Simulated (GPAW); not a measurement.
C:

```
C
1.0
     2.52210    0.00000    0.00000
    -1.26105    2.18420    0.00000
     0.00000    0.00000    8.23710
C
8
Direct
  0.66667 0.33333 0.84375
  0.33333 0.66667 0.34375
  0.66667 0.33333 0.65625
  0.33333 0.66667 0.15625
  0.00000 0.00000 0.90625
  0.00000 0.00000 0.40625
  0.00000 0.00000 0.59375
  0.00000 0.00000 0.09375
```

This is a hexagonal form of diamond, not graphite.

* Program: GPAW 26.7.0
* Task: relaxation of cell and atoms
* Functional: RPBE
* Potentials or basis: the program's PAW data sets (release 1.2.1) made for this functional
* Cutoff: 800 eV
* Basis: pw
* k mesh: 7 × 7 × 2
* Occupations: fermi-dirac, width 0.05 eV
* Spin: no spin polarisation

At the start: pressure 8.1 GPa; volume 5.67 Å³/atom.

**Question.** How do energy, volume and symmetry change on relaxing?

**Answer.** Over 7 steps the energy falls by 5.4 meV/atom and the volume is 5.78 Å³/atom (+1.9 %); space group P6_3/mmc (No. 194, to 0.05 Å).

The path:
| step | energy change (eV) | largest force (eV/Å) | pressure (GPa) | volume (Å³) |
| --- | --- | --- | --- | --- |
| 1 | 0.0000 | 0.3256 | 8.07 | 45.38 |
| 2 | -0.0127 | 0.0859 | 7.34 | 45.45 |
| 3 | -0.0217 | 0.1021 | 6.01 | 45.58 |
| 4 | -0.0302 | 0.1829 | 4.11 | 45.78 |
| 5 | -0.0395 | 0.1706 | 1.16 | 46.09 |
| 6 | -0.0428 | 0.0751 | -0.12 | 46.23 |
| 7 | -0.0433 | 0.0115 | -0.22 | 46.24 |

Final structure:
```cif
data_structure
_symmetry_space_group_name_H-M 'P 1'
_symmetry_Int_Tables_number 1
_cell_length_a 2.5301
_cell_length_b 2.5301
_cell_length_c 8.3407
_cell_angle_alpha 90.000
_cell_angle_beta 90.000
_cell_angle_gamma 120.000
_cell_volume 46.24
loop_
_atom_site_label
_atom_site_type_symbol
_atom_site_fract_x
_atom_site_fract_y
_atom_site_fract_z
_atom_site_occupancy
C1 C 0.66667 0.33333 0.84451 1
C2 C 0.33333 0.66667 0.34451 1
C3 C 0.66667 0.33333 0.65549 1
C4 C 0.33333 0.66667 0.15549 1
C5 C 0.00000 0.00000 0.90704 1
C6 C 0.00000 0.00000 0.40704 1
C7 C 0.00000 0.00000 0.59296 1
C8 C 0.00000 0.00000 0.09296 1
```

Caveat: the k mesh is coarse; the real-space grid changes only in steps as the cell moves.

Time and hardware: the RPBE cell relaxation behind this (8 atoms in its input) took 2 min (wall time) on one thread of AMD EPYC 7B13 (Zen 3). The host was shared with other jobs.
